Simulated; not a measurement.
# Na₃Ca₃AlAs₄: Electric field gradients

The cell is an entry of the Crystallography Open Database (COD), its atoms then relaxed with PBE in this cell.

Space group P6_3mc (No. 186); a = 9.3990, c = 7.2100 Å, γ = 120.00°.

| site | Wyckoff | site symmetry | x | y | z |
| --- | --- | --- | --- | --- | --- |
| Na | 6c | .m. | 0.1369 | 0.8631 | 0.1724 |
| Ca | 6c | .m. | 0.5252 | 0.4748 | 0.0005 |
| Al | 2b | 3m. | 0.3333 | 0.6667 | 0.8781 |
| As15 | 6c | .m. | 0.1896 | 0.8104 | 0.7719 |
| As21 | 2b | 3m. | 0.3333 | 0.6667 | 0.2282 |

One atom of each set is listed.

Computed with an electronic-structure code: DFT, PBE, plane waves and PAW, scalar-relativistic, 420 eV cutoff, Γ-centred 4×4×4 k-points, Fermi–Dirac smearing 0.02 eV.

C_Q = eQV_zz/h, which is 24.18 MHz for Q = 1 b and V_zz = 10²¹ V/m²; η = (V_xx − V_yy)/V_zz. ν_Q = 3|C_Q|/[2I(2I − 1)].

²³Na: I = 3/2, Q = 104.0 mb; ⁴³Ca: I = 7/2, Q = -40.80 mb; ²⁷Al: I = 5/2, Q = 146.6 mb; ⁷⁵As: I = 3/2, Q = 311.0 mb. Quadrupole moments are those of Pyykkö's year-2017 table.

```csv
site,atoms,first shell,C_Q (MHz),η,ν_Q (MHz)
Na,6,4 As at 2.85–3.22 Å,-2.68,0.98,1.34
Ca,6,"6 As at 3.03–3.53 Å; also 2 Al at 3.25–3.57 Å, 2 Na at 3.39 Å, 2 Ca at 3.70 Å",1.04,0.64,0.074
Al,2,4 As at 2.46–2.52 Å,3.33,0.00,0.499
As15,6,"1 Al at 2.46 Å; also 3 Na at 2.85–3.01 Å, 4 Ca at 3.04–3.26 Å",39.8,0.51,19.9
As21,2,"1 Al at 2.52 Å; also 3 Ca at 3.03 Å, 3 Na at 3.22 Å",14.9,0.00,7.44
```

An axis of threefold or higher order runs through Al and As21, so V_zz lies along it and η is zero. At As15 V_zz points along its bond to Al (within 4°).

With a gap of 1.0 eV on this mesh, small gradients can still move by 0.1 × 10²¹ V/m² or more as the k-mesh gets denser. Where η is near 1 the sign of V_zz means little.

The relaxation (3 steps) took 4.7 min of wall time (4.6 min of CPU time) and 1.4 GiB at its peak, on 1 thread of Intel Xeon Platinum 8259CL CPU @ 2.50GHz (Skylake/Cascade Lake) (x86_64; 40 cores open to the job, memory cap 3.0 GiB, no GPU), a shared host with a load of 0.8 a core.
